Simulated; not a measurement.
I need band-curvature effective masses by finite differences of HgTe, space group P3_121. Use the program's Python interface. Settings (first run): r2SCAN, PAW, cutoff 530 eV, 6×6×2 k-points, fixed occupations.

```cif
data_structure
_symmetry_space_group_name_H-M 'P 1'
_symmetry_Int_Tables_number 1
_cell_length_a 4.6554
_cell_length_b 4.6554
_cell_length_c 10.4232
_cell_angle_alpha 90.000
_cell_angle_beta 90.000
_cell_angle_gamma 120.000
_cell_volume 195.64
loop_
_atom_site_label
_atom_site_type_symbol
_atom_site_fract_x
_atom_site_fract_y
_atom_site_fract_z
_atom_site_occupancy
Hg1 Hg 0.31614 0.31614 0.00000 1
Hg2 Hg 0.00000 0.68386 0.66667 1
Hg3 Hg 0.68386 0.00000 0.33333 1
Te1 Te 0.48557 0.48557 0.50000 1
Te2 Te 0.00000 0.51443 0.16667 1
Te3 Te 0.51443 0.00000 0.83333 1
```

`hgte_mass.py`
```python
from dataclasses import dataclass
import logging
import sys

import dft as az
from ase import Atoms
import numpy as np

logging.basicConfig(stream=sys.stdout, format="%(levelname)s %(message)s")
logger = logging.getLogger("hgte")
logger.setLevel(logging.INFO)


@dataclass(frozen=True)
class Options:
    cutoff: int = 530
    kmesh: tuple[int, ...] = (6, 6, 2)
    smearing: str = "fixed"


settings = Options()

atoms = Atoms(
    ["Hg", "Hg", "Hg", "Te", "Te", "Te"],
    scaled_positions=[
        (0.31614153, 0.31614153, 0.0),
        (0.0, 0.68385847, 2 / 3),
        (0.68385847, 0.0, 1 / 3),
        (0.48557095, 0.48557095, 0.5),
        (0.0, 0.51442905, 1 / 6),
        (0.51442905, 0.0, 5 / 6),
    ],
    cell=[
        (4.6554375, 0.0, 0.0),
        (-2.32771875, 4.03172714, 0.0),
        (0.0, 0.0, 10.42318864),
    ],
    pbc=True,
)
structure = az.Crystal.from_ase(atoms)

base = structure.calculation()
base = base.basis(settings.cutoff).functional(az.Functional.R2SCAN)
base = base.pseudopotentials("paw")
base = base.kpoints(*settings.kmesh)
base = base.occupations(settings.smearing)
out = base.band_table().run()
report = out.report
levels = np.array(report["eigenvalues_ev"])
filled = round(report["n_electrons"] / 2)
edges = {"top filled band": (filled - 1, levels[:, filled - 1].argmax()), "lowest empty band": (filled, levels[:, filled].argmin())}
gap = levels[:, filled].min() - levels[:, filled - 1].max()
logger.info(f"gap on the mesh {gap:.3f} eV")
if gap <= 0.05:
    logger.info("no gap: band-edge masses have no meaning here")
    edges = {}
reciprocal = 2 * np.pi * np.linalg.inv(out.lattice.cell_ang).T
step = 0.008  # 1/A

pairs = [(0, 1), (0, 2), (1, 2)]
moves = [sign * axis for axis in np.eye(3) for sign in (-1, 1)]
moves += [s1 * np.eye(3)[i] + s2 * np.eye(3)[j] for i, j in pairs for s1 in (1, -1) for s2 in (1, -1)]
for name, (band, index) in edges.items():
    together = int(np.sum(np.abs(levels[index] - levels[index, band]) < 2e-3))
    print(name, "at k =", np.round(report["kpoints_frac"][index], 4), f"E = {levels[index, band]:.4f} eV, degeneracy {together}")
    centre = np.array(report["kpoints_frac"][index]) @ reciprocal
    points = [centre] + [centre + step * move for move in moves]
    table = base.band_structure(points, intervals=1, cartesian=True).run().band_structure().channels[0].eigenvalues_ev
    if together > 1:
        level = np.flatnonzero(np.abs(levels[index] - levels[index, band]) < 2e-3)
        along = (table[1, level] + table[2, level] - 2 * table[0, level]) / step ** 2
        print("  degenerate level, no single mass tensor; masses of its branches along x:", np.round(7.61996 / along, 3), "m_e")
        continue
    e = table[:, band]
    hessian = np.diag((e[1:7:2] + e[2:7:2] - 2 * e[0]) / step ** 2)
    for (i, j), (pp, pm, mp, mm) in zip(pairs, e[7:].reshape(3, 4)):
        hessian[i, j] = hessian[j, i] = (pp - pm - mp + mm) / (4 * step ** 2)
    curvatures, axes = np.linalg.eigh(hessian)
    slope = (e[2:7:2] - e[1:7:2]) / (2 * step)
    print("  slope (eV A):", np.round(slope, 3) + 0.0, "" if np.abs(slope).max() < 0.05 else "- no extremum here, so these are local curvatures and no band-edge masses")
    for curvature, axis in zip(curvatures, axes.T):
        print(f"  principal mass {7.61996 / curvature:8.3f} m_e along", np.round(axis, 2) + 0.0)
```

```console
$ python hgte_mass.py
INFO gap on the mesh 0.870 eV
top filled band at k = [ 0.   0.  -0.5] E = 8.8383 eV, degeneracy 1
  slope (eV A): [0. 0. 0.]
  principal mass   -0.525 m_e along [-1.  0.  0.]
  principal mass   -0.525 m_e along [0. 1. 0.]
  principal mass   -1.397 m_e along [0. 0. 1.]
lowest empty band at k = [0. 0. 0.] E = 9.7078 eV, degeneracy 1
  slope (eV A): [0. 0. 0.]
  principal mass    0.610 m_e along [1. 0. 0.]
  principal mass    0.610 m_e along [0. 1. 0.]
  principal mass    0.254 m_e along [0. 0. 1.]
```

Notes:
- Spin-orbit coupling, left out here, can change this gap by several tenths of an eV, and inverted bands can meet off the mesh.
- The computed bands are complete only to about 5.5 eV above the Fermi level.
- This cell is a computed structure, which may not be the phase found in nature.
- Gaps and levels are Kohn-Sham values on a finite set of k-points, without spin-orbit coupling.
- The masses are finite-difference curvatures at extrema found on a coarse mesh, which needn't be the true band edges; a step that is long against the gap makes them too heavy. Negative values are curvatures of valence bands (the hole mass is their size). Spin-orbit coupling is left out, and light masses scale with the Kohn-Sham gap.
- Timing: 2.3 min on 1 thread of Arm Neoverse V2, with other jobs on the host, peak memory 0.88 GiB.
